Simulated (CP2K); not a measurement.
The system is InTe.

```
Te In
1.0
     4.35578    0.00000    0.00000
     2.17789    3.77221    0.00000
     2.17789    1.25740    3.55648
Te In
1 1
Direct
  0.50000 0.50000 0.50000
  0.00000 0.00000 0.00000
```

Base run:

- Program: CP2K 2026.2
- Functional: PBE
- Potentials or basis: POTENTIAL_UZH Te GTH-PBE-q6, In GTH-PBE-q13; TZVP-MOLOPT-PBE-GTH basis
- Density cutoff: 6123 eV
- k mesh: 8 × 8 × 8
- Occupations: fermi-dirac, width 0.05 eV
- Spin: no spin polarisation

Its results: band gap on the k mesh none (metal or under the smearing width); pressure 3.4 GPa.

The run is repeated on the same cell with these changes: functional from PBE to PBEsol. What comes out?

Band gap on the k mesh none (metal or under the smearing width); pressure 1.1 GPa.

PBEsol binds more tightly than PBE, so the same cell stands under less pressure.

Caveats: spin-orbit coupling is left out, which moves the levels of the heavy elements; the basis of atomic orbitals isn't converged, which shifts pressures, moduli and gaps; the potentials were made for another functional, which shifts forces and pressure (some runs).

Wall time of the runs with 2 atoms in the input: PBEsol band structure, 53 s; PBE band structure, 57 s. They ran on 2 threads of Arm Neoverse N1. Launch command: `OMP_NUM_THREADS=2 cp2k.psmp -i inte_bands.inp -o inte_bands.out`. This isn't a like-for-like benchmark. The hosts were shared, so the times are rough.
